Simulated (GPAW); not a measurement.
Runs of GPAW 26.7.0 on WC (Qusongite). Symmetry: P-6m2, No. 187, hexagonal system. Conventional cell: a = 2.907 Å, b = 2.907 Å, c = 2.837 Å, α = 90.00°, β = 90.00°, γ = 120.00°. Around W (site symmetry -6m2) lie 6 C at 2.20 Å. C (site symmetry -6m2) is surrounded by 6 W at 2.20 Å. 

```csv
task,level,potentials or basis,spin,cell,k mesh,cutoff (eV),maxiter,band path,band points,optimizer,fmax,gap on the mesh (eV),pressure (GPa),relaxed volume (Å³/atom)
band structure,LDA,"PAW data sets generated in the run's folder for this functional, pw",off,as given,7 × 7 × 7,800,150,"GMKGALHA,LM,KH",60,-,-,-,(b),-
single point,PBE,"GPAW PAW data sets (gpaw-data 1.2.1), pw",off,as given,8 × 8 × 8,650,120,-,-,-,-,none,(a),-
relaxation of cell and atoms,r2SCAN,"GPAW PAW data sets (gpaw-data 1.2.1), pw",off,relaxed,7 × 7 × 7,800,150,-,-,LBFGS,0.05 eV/Å,none,-0.1,10.42
single point,PBEsol,"PAW data sets generated in the run's folder for this functional, pw",off,"atoms moved at random, drawn with an rms of 0.05 Å",10 × 10 × 9,800,150,-,-,-,-,none,-3.3,-
single point,PBEsol,"PAW data sets generated in the run's folder for this functional, pw",off,as given,10 × 10 × 9,800,150,-,-,-,-,none,-4.0,-
relaxation of cell and atoms,WC,"PAW data sets generated in the run's folder for this functional, pw",off,relaxed,7 × 7 × 7,800,150,-,-,BFGS,0.05 eV/Å,none,0.0,10.32
```

Alike in all rows: smearing fermi-dirac 0.05 eV.

Fill in the values left out.

(a) 5.4; (b) -11.2.

Caveats: the real-space grid changes only in steps as the cell moves (some runs); spin-orbit coupling is left out, which moves the levels of the heavy elements (some runs); the cutoff is short for stress and forces, so pressures can be off by a GPa or more (some runs); the PAW data sets were made with another functional, which shifts forces and pressure a little (some runs).

A k mesh can miss the band edges, and the runs leave out spin-orbit coupling on W.

A gap of «none» marks a metal or a gap under the smearing width.

Wall-clock times with 2 atoms in the input: PBE single point, 26 s; LDA band structure, 41 s; WC cell relaxation, 56 s; PBEsol single point (2 runs), 20 s to 1.8 min each; r2SCAN cell relaxation, 3 min. They ran on one thread of various Arm Neoverse and Intel Xeon processors. Each time covers all that its run computed. The hosts were shared, so the times are rough.
